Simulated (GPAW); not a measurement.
## AlRh: single point with PBE

AlRh:

```
Rh Al
1.0
     2.97732    0.00000    0.00000
     0.00000    2.97732    0.00000
     0.00000    0.00000    2.97732
Rh Al
1 1
Direct
  0.50000 0.50000 0.50000
  0.00000 0.00000 0.00000
```

The cell comes from a database or a generator and needn't be the stable form of this composition.

| Property | Result |
| --- | --- |
| Program | GPAW 26.7.0 |
| Task | single point |
| Functional | PBE |
| Potentials or basis | GPAW PAW data sets (gpaw-data 1.2.1) |
| Cutoff | 600 eV |
| Basis | pw |
| k mesh | 9 × 9 × 9 |
| Occupations | fermi-dirac, width 0.05 eV |
| Spin | no spin polarisation |
| Maxiter | 150 |

- Pressure: 6.7 GPa
- Band gap on the k mesh: none (metal or under the smearing width)

Levels at points of the mesh, in eV from the Fermi level:
```tsv
k point	band 6	band 7	band 8	band 9	band 10	band 11	band 12	band 13
(0.00, 0.00, 0.00)	-4.89	-1.62	-1.62	-1.62	5.12	5.12	5.12	9.60
```

Wall time 15 s on 1 thread of Arm Neoverse V1, with other jobs on the host, peak memory 0.14 GiB.
